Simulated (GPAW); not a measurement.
**HfPbO3: relaxation of cell and atoms with PBEsol**

HfPbO3:

```
Pb Hf O
1.0
     4.15548    0.00000    0.00000
     0.00000    4.15548    0.00000
     0.00000    0.00000    4.15548
Pb Hf O
1 1 3
Direct
  0.00000 0.00000 0.00000
  0.50000 0.50000 0.50000
  0.50000 0.50000 0.00000
  0.50000 0.00000 0.50000
  0.00000 0.50000 0.50000
```

The cell comes from a database or a generator and needn't be the stable form of this composition.

```json
{"Program": "GPAW 26.7.0", "Task": "relaxation of cell and atoms", "Functional": "PBEsol", "Potentials or basis": "PAW data sets generated in the run's folder for this functional", "Cutoff": "800 eV", "Basis": "pw", "k mesh": "6 × 6 × 6", "Occupations": "fermi-dirac, width 0.05 eV", "Spin": "no spin polarisation", "Target pressure": "20 GPa", "Maxiter": "150", "Optimizer": "BFGS", "Fmax": "0.02 eV/Å", "Max steps": "60", "Convergence": "density=1e-05 forces=0.0001"}
```

```
Relaxed volume                                         : 12.80 Å³/atom
Relaxed cell                                           : a = 4.000 Å, b = 4.000 Å, c = 4.000 Å, α = 90.00°, β = 90.00°, γ = 90.00°
Space group after relaxing (to 0.05 Å)                 : Pm-3m (No. 221)
Energy change on relaxing (the enthalpy is what falls) : +66.8 meV/atom
Ionic steps                                            : 5
Pressure after relaxing                                : 20.0 GPa
Band gap on the k mesh                                 : 2.35 eV, direct
```

Step by step:
```tsv
step	energy change (eV)	largest force (eV/Å)	pressure (GPa)	volume (Å³)
1	0.0000	0.0000	-4.04	71.76
2	-0.0196	0.0000	-0.93	70.44
3	0.4429	0.0000	23.40	63.19
4	0.3240	0.0000	19.66	64.07
5	0.3341	0.0000	20.00	63.99
```

Final structure:
```cif
data_structure
_symmetry_space_group_name_H-M 'P 1'
_symmetry_Int_Tables_number 1
_cell_length_a 3.9997
_cell_length_b 3.9997
_cell_length_c 3.9997
_cell_angle_alpha 90.000
_cell_angle_beta 90.000
_cell_angle_gamma 90.000
_cell_volume 63.99
loop_
_atom_site_label
_atom_site_type_symbol
_atom_site_fract_x
_atom_site_fract_y
_atom_site_fract_z
_atom_site_occupancy
Pb1 Pb 0.00000 0.00000 0.00000 1
Hf1 Hf 0.50000 0.50000 0.50000 1
O1 O 0.50000 0.50000 0.00000 1
O2 O 0.50000 0.00000 0.50000 1
O3 O 0.00000 0.50000 0.50000 1
```

Levels at points of the mesh, in eV from the valence-band top:
| k point | band 18 | band 19 | band 20 | band 21 | band 22 | band 23 | band 24 | band 25 | band 26 | band 27 |
| --- | --- | --- | --- | --- | --- | --- | --- | --- | --- | --- |
| (0.00, 0.00, 0.00) | -1.49 | -1.49 | -0.56 | -0.56 | -0.56 | 4.09 | 4.09 | 4.09 | 6.99 | 6.99 |
| (0.50, 0.00, 0.00) | -2.06 | -1.75 | -0.64 | -0.64 | 0.00 | 2.35 | 4.13 | 5.45 | 5.45 | 7.71 |
| (0.50, 0.50, 0.00) | -2.67 | -2.67 | -1.59 | -1.04 | -0.31 | 4.41 | 4.68 | 4.68 | 6.86 | 6.86 |
| (0.50, 0.50, 0.50) | -4.53 | -4.53 | -0.35 | -0.35 | -0.35 | 6.11 | 6.11 | 6.11 | 8.61 | 8.61 |

It took 3.7 min on 1 thread of Arm Neoverse V2, with other jobs on the host, peak memory 0.33 GiB.

Caveat: the real-space grid changes only in steps as the cell moves; spin-orbit coupling is left out, which as a rule narrows the gap of such compounds by several tenths of an eV. A k mesh can miss the band edges.
